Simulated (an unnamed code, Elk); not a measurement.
Band table of Pb

```
Pb
1.0
     0.00000    2.49475    2.49475
     2.49475    0.00000    2.49475
     2.49475    2.49475    0.00000
Pb
1
Cartesian
  0.0000 0.0000 0.0000
```

Structure from Materials Project entry mp-20483 (possibly hypothetical), not relaxed further.

Spin–orbit coupling is left out, though it moves levels of the heavy atoms by tenths of an eV or more.

These are results of Elk 11.2.3 with local patches, DFT, PBE, all-electron APW+lo, Dirac cores, scalar-relativistic bands, not measurements.

The runs use a Γ-centred 11×11×11 k mesh, Fermi–Dirac smearing of 0.0816 eV, R·Kmax = 8 on the mean sphere radius, lmax = 10, no spin polarisation; the unnamed code's LAPW agrees with Elk's plain run of this crystal in finding no gap (where the two part, Elk's levels and gaps are left out).

Path points, in fractions of the reciprocal vectors: Γ (0.000, 0.000, 0.000), X (0.500, 0.000, 0.500), U (0.625, 0.250, 0.625), K (0.375, 0.375, 0.750), L (0.500, 0.500, 0.500), W (0.500, 0.250, 0.750). Levels in eV from the Fermi level; bands 1 to 11, counted from the lowest band of the run. The gap is zero.

```
# k(1/Å) point b1 b2 b3 b4 b5 b6 b7 b8 b9 b10 b11
0.000 Γ -17.04 -17.04 -17.04 -16.91 -16.91 -11.64 7.22 7.22 7.22 10.13 11.03
0.060 - -17.04 -17.04 -17.04 -16.91 -16.91 -11.63 7.11 7.15 7.15 10.04 11.17
0.120 - -17.04 -17.03 -17.03 -16.91 -16.91 -11.59 6.80 6.96 6.96 9.82 11.51
0.180 - -17.05 -17.03 -17.03 -16.92 -16.90 -11.52 6.37 6.67 6.67 9.54 11.93
0.240 - -17.05 -17.02 -17.02 -16.92 -16.90 -11.42 5.88 6.32 6.32 9.23 11.98
0.300 - -17.06 -17.01 -17.01 -16.94 -16.89 -11.29 5.35 5.94 5.94 8.93 11.35
0.360 - -17.07 -16.99 -16.99 -16.94 -16.89 -11.13 4.79 5.54 5.54 8.64 10.58
0.420 - -17.08 -16.97 -16.97 -16.95 -16.88 -10.95 4.22 5.15 5.15 8.36 9.83
0.480 - -17.09 -16.97 -16.95 -16.95 -16.87 -10.74 3.64 4.76 4.76 8.10 9.13
0.540 - -17.10 -16.98 -16.93 -16.93 -16.86 -10.50 3.04 4.38 4.38 7.87 8.48
0.600 - -17.11 -17.00 -16.91 -16.91 -16.86 -10.23 2.42 4.02 4.02 7.65 7.91
0.660 - -17.13 -17.01 -16.89 -16.89 -16.85 -9.94 1.79 3.69 3.69 7.40 7.45
0.720 - -17.14 -17.03 -16.87 -16.87 -16.84 -9.62 1.16 3.38 3.38 6.96 7.27
0.780 - -17.15 -17.04 -16.85 -16.85 -16.83 -9.28 0.52 3.09 3.09 6.57 7.12
0.840 - -17.16 -17.06 -16.83 -16.83 -16.83 -8.93 -0.12 2.84 2.84 6.25 6.98
0.899 - -17.17 -17.07 -16.82 -16.81 -16.81 -8.55 -0.74 2.62 2.62 5.98 6.86
0.959 - -17.18 -17.08 -16.81 -16.79 -16.79 -8.17 -1.34 2.42 2.42 5.76 6.76
1.019 - -17.18 -17.09 -16.81 -16.78 -16.78 -7.79 -1.90 2.27 2.27 5.58 6.68
1.079 - -17.19 -17.10 -16.80 -16.77 -16.77 -7.42 -2.41 2.14 2.14 5.45 6.61
1.139 - -17.19 -17.11 -16.80 -16.76 -16.76 -7.10 -2.83 2.05 2.05 5.35 6.57
1.199 - -17.20 -17.11 -16.80 -16.75 -16.75 -6.87 -3.12 2.00 2.00 5.30 6.54
1.259 X -17.20 -17.12 -16.80 -16.76 -16.76 -6.79 -3.23 1.98 1.98 5.28 6.53
1.315 - -17.20 -17.11 -16.80 -16.76 -16.76 -6.79 -3.21 1.85 2.00 5.37 6.62
1.371 - -17.19 -17.11 -16.80 -16.76 -16.76 -6.78 -3.17 1.51 2.04 5.55 6.89
1.426 - -17.18 -17.10 -16.81 -16.77 -16.76 -6.78 -3.09 1.05 2.11 5.73 7.36
1.482 - -17.17 -17.09 -16.81 -16.78 -16.77 -6.77 -2.98 0.55 2.21 5.87 8.00
1.538 - -17.16 -17.08 -16.82 -16.79 -16.77 -6.77 -2.85 0.05 2.34 5.99 8.74
1.593 - -17.14 -17.06 -16.82 -16.81 -16.78 -6.78 -2.68 -0.43 2.50 6.11 9.55
1.649 - -17.13 -17.04 -16.84 -16.82 -16.78 -6.81 -2.49 -0.86 2.68 6.24 10.42
1.704 U -17.12 -17.01 -16.85 -16.84 -16.79 -6.87 -2.26 -1.23 2.89 6.38 11.32
1.764 - -17.12 -17.01 -16.86 -16.85 -16.79 -6.90 -2.20 -1.29 2.83 6.58 11.61
1.823 - -17.11 -17.00 -16.87 -16.86 -16.79 -6.93 -2.15 -1.26 2.59 7.03 11.93
1.882 - -17.09 -16.99 -16.90 -16.86 -16.78 -6.95 -2.16 -1.13 2.25 7.64 12.25
1.942 - -17.08 -16.99 -16.92 -16.87 -16.78 -6.98 -2.18 -0.94 1.90 8.34 12.52
2.001 - -17.06 -16.99 -16.93 -16.87 -16.78 -7.00 -2.20 -0.74 1.59 9.05 12.22
2.060 - -17.05 -17.00 -16.94 -16.87 -16.77 -7.01 -2.22 -0.61 1.40 9.63 11.63
2.120 - -17.05 -17.00 -16.94 -16.87 -16.77 -7.01 -2.22 -0.61 1.40 9.63 11.63
2.179 - -17.06 -16.99 -16.93 -16.87 -16.78 -7.00 -2.20 -0.74 1.59 9.05 12.22
2.238 - -17.08 -16.99 -16.92 -16.87 -16.78 -6.98 -2.18 -0.94 1.90 8.34 12.52
2.298 - -17.09 -16.99 -16.90 -16.86 -16.78 -6.95 -2.16 -1.13 2.25 7.64 12.25
2.357 - -17.11 -17.00 -16.87 -16.86 -16.79 -6.93 -2.15 -1.26 2.59 7.03 11.93
2.416 - -17.12 -17.01 -16.86 -16.85 -16.79 -6.90 -2.20 -1.29 2.83 6.58 11.61
2.476 K -17.12 -17.01 -16.85 -16.84 -16.79 -6.87 -2.26 -1.23 2.89 6.38 11.32
2.536 - -17.11 -16.99 -16.87 -16.86 -16.80 -6.97 -1.99 -1.54 3.14 6.55 12.34
2.597 - -17.10 -16.96 -16.89 -16.88 -16.82 -7.13 -1.75 -1.69 3.42 6.75 13.40
2.658 - -17.09 -16.93 -16.91 -16.89 -16.83 -7.34 -1.85 -1.35 3.72 6.96 14.49
2.719 - -17.08 -16.94 -16.91 -16.90 -16.84 -7.60 -1.85 -0.99 4.05 7.20 14.76
2.779 - -17.07 -16.96 -16.91 -16.88 -16.86 -7.90 -1.73 -0.60 4.39 7.46 14.20
2.840 - -17.05 -16.98 -16.92 -16.87 -16.86 -8.23 -1.53 -0.19 4.75 7.75 13.66
2.901 - -17.04 -16.99 -16.92 -16.88 -16.85 -8.58 -1.24 0.25 5.11 8.07 13.15
2.961 - -17.03 -17.00 -16.93 -16.90 -16.84 -8.92 -0.89 0.72 5.48 8.41 12.67
3.022 - -17.03 -17.02 -16.93 -16.92 -16.83 -9.27 -0.47 1.21 5.85 8.78 12.21
3.083 - -17.03 -17.02 -16.94 -16.93 -16.84 -9.60 0.01 1.71 6.19 9.18 11.79
3.143 - -17.04 -17.01 -16.95 -16.94 -16.84 -9.91 0.53 2.24 6.51 9.61 11.39
3.204 - -17.04 -17.01 -16.96 -16.94 -16.85 -10.20 1.10 2.78 6.79 10.07 11.03
3.265 - -17.04 -17.00 -16.97 -16.93 -16.86 -10.47 1.71 3.34 7.01 10.56 10.71
3.326 - -17.05 -17.00 -16.99 -16.93 -16.87 -10.72 2.36 3.91 7.17 10.42 11.08
3.386 - -17.05 -17.00 -17.00 -16.93 -16.88 -10.93 3.04 4.48 7.26 10.17 11.61
3.447 - -17.05 -17.01 -17.01 -16.92 -16.89 -11.12 3.75 5.06 7.31 9.98 11.94
3.508 - -17.05 -17.02 -17.01 -16.92 -16.90 -11.28 4.47 5.61 7.31 9.84 11.85
3.568 - -17.05 -17.02 -17.02 -16.92 -16.90 -11.41 5.20 6.13 7.30 9.77 11.74
3.629 - -17.04 -17.03 -17.03 -16.91 -16.91 -11.51 5.90 6.58 7.27 9.79 11.60
3.690 - -17.04 -17.04 -17.03 -16.91 -16.91 -11.59 6.54 6.93 7.25 9.89 11.40
3.751 - -17.04 -17.04 -17.04 -16.91 -16.91 -11.63 7.03 7.15 7.23 10.05 11.16
3.811 Γ -17.04 -17.04 -17.04 -16.91 -16.91 -11.64 7.22 7.22 7.22 10.13 11.03
3.869 - -17.04 -17.04 -17.04 -16.91 -16.91 -11.63 7.03 7.20 7.20 10.05 11.15
3.926 - -17.04 -17.04 -17.04 -16.91 -16.91 -11.59 6.52 7.15 7.15 9.90 11.40
3.984 - -17.04 -17.03 -17.03 -16.91 -16.91 -11.53 5.83 7.07 7.07 9.73 11.72
4.041 - -17.04 -17.03 -17.03 -16.91 -16.91 -11.44 5.06 6.96 6.96 9.57 12.08
4.098 - -17.04 -17.02 -17.02 -16.91 -16.91 -11.32 4.26 6.84 6.84 9.42 12.47
4.156 - -17.04 -17.01 -17.01 -16.91 -16.91 -11.18 3.44 6.70 6.70 9.29 12.84
4.213 - -17.05 -17.01 -17.01 -16.90 -16.90 -11.01 2.63 6.56 6.56 9.18 12.66
4.270 - -17.05 -17.01 -17.01 -16.90 -16.90 -10.81 1.83 6.41 6.41 9.08 12.27
4.328 - -17.05 -17.01 -17.01 -16.88 -16.88 -10.59 1.06 6.27 6.27 9.01 11.89
4.385 - -17.05 -17.01 -17.01 -16.87 -16.87 -10.35 0.30 6.13 6.13 8.96 11.53
4.443 - -17.05 -17.01 -17.01 -16.86 -16.86 -10.09 -0.42 5.99 5.99 8.92 11.19
4.500 - -17.05 -17.01 -17.01 -16.84 -16.84 -9.81 -1.12 5.87 5.87 8.91 10.88
4.557 - -17.06 -17.02 -17.02 -16.83 -16.83 -9.51 -1.77 5.76 5.76 8.91 10.59
4.615 - -17.06 -17.02 -17.02 -16.82 -16.82 -9.21 -2.38 5.66 5.66 8.93 10.33
4.672 - -17.06 -17.02 -17.02 -16.81 -16.81 -8.91 -2.93 5.58 5.58 8.97 10.09
4.730 - -17.06 -17.03 -17.03 -16.80 -16.80 -8.62 -3.41 5.52 5.52 9.03 9.88
4.787 - -17.07 -17.03 -17.03 -16.79 -16.79 -8.38 -3.80 5.47 5.47 9.10 9.70
4.844 - -17.07 -17.03 -17.03 -16.79 -16.79 -8.21 -4.05 5.44 5.44 9.18 9.56
4.902 L -17.06 -17.03 -17.03 -16.79 -16.79 -8.15 -4.14 5.43 5.43 9.23 9.49
4.961 - -17.06 -17.03 -17.03 -16.79 -16.79 -8.14 -4.12 5.26 5.39 9.33 9.37
5.021 - -17.06 -17.03 -17.02 -16.79 -16.79 -8.11 -4.07 4.82 5.26 9.02 9.70
5.080 - -17.05 -17.04 -17.01 -16.80 -16.79 -8.05 -3.99 4.23 5.05 8.75 10.03
5.139 - -17.05 -17.04 -17.00 -16.81 -16.79 -7.98 -3.88 3.59 4.74 8.58 10.27
5.199 - -17.04 -17.04 -16.98 -16.83 -16.79 -7.89 -3.73 2.92 4.36 8.52 10.45
5.258 - -17.04 -17.03 -16.96 -16.84 -16.79 -7.78 -3.56 2.26 3.92 8.56 10.60
5.317 - -17.04 -17.03 -16.94 -16.86 -16.79 -7.65 -3.35 1.63 3.44 8.67 10.75
5.377 - -17.05 -17.02 -16.92 -16.88 -16.79 -7.51 -3.12 1.03 2.95 8.85 10.91
5.436 - -17.05 -17.01 -16.90 -16.90 -16.79 -7.36 -2.87 0.46 2.45 9.08 11.08
5.496 - -17.05 -17.01 -16.92 -16.89 -16.78 -7.20 -2.59 -0.04 1.96 9.35 11.27
5.555 - -17.04 -17.00 -16.94 -16.88 -16.78 -7.05 -2.30 -0.49 1.49 9.65 11.47
5.614 - -17.04 -16.99 -16.96 -16.87 -16.77 -6.91 -2.00 -0.86 1.05 9.98 11.69
5.674 - -17.04 -16.99 -16.97 -16.87 -16.76 -6.79 -1.71 -1.14 0.66 10.30 11.92
5.733 - -17.03 -16.98 -16.98 -16.87 -16.75 -6.72 -1.47 -1.31 0.36 10.58 12.15
5.792 W -17.03 -16.98 -16.98 -16.87 -16.75 -6.69 -1.37 -1.37 0.24 10.70 12.27
5.850 - -17.03 -17.02 -16.95 -16.87 -16.75 -6.69 -1.68 -1.05 0.27 10.42 11.51
5.907 - -17.05 -17.04 -16.92 -16.86 -16.75 -6.70 -1.96 -0.70 0.34 9.82 10.79
5.964 - -17.07 -17.05 -16.89 -16.85 -16.75 -6.71 -2.22 -0.35 0.45 9.13 10.09
6.021 - -17.10 -17.06 -16.86 -16.84 -16.75 -6.72 -2.45 0.03 0.61 8.44 9.42
6.079 - -17.12 -17.07 -16.83 -16.83 -16.75 -6.73 -2.65 0.40 0.81 7.78 8.80
6.136 - -17.15 -17.08 -16.82 -16.81 -16.75 -6.75 -2.83 0.77 1.03 7.15 8.21
6.193 - -17.16 -17.09 -16.81 -16.79 -16.75 -6.76 -2.97 1.13 1.28 6.57 7.68
6.250 - -17.18 -17.10 -16.81 -16.78 -16.76 -6.77 -3.08 1.46 1.53 6.07 7.22
6.307 - -17.19 -17.11 -16.80 -16.77 -16.76 -6.78 -3.16 1.73 1.75 5.66 6.86
6.365 - -17.20 -17.11 -16.80 -16.76 -16.76 -6.79 -3.21 1.92 1.92 5.38 6.62
6.422 X -17.20 -17.12 -16.80 -16.76 -16.76 -6.79 -3.23 1.98 1.98 5.28 6.53
```

Wall times: unnamed code, 8.9 s on one thread of Arm Neoverse V1. The hosts were shared, and the unnamed code was a development build.
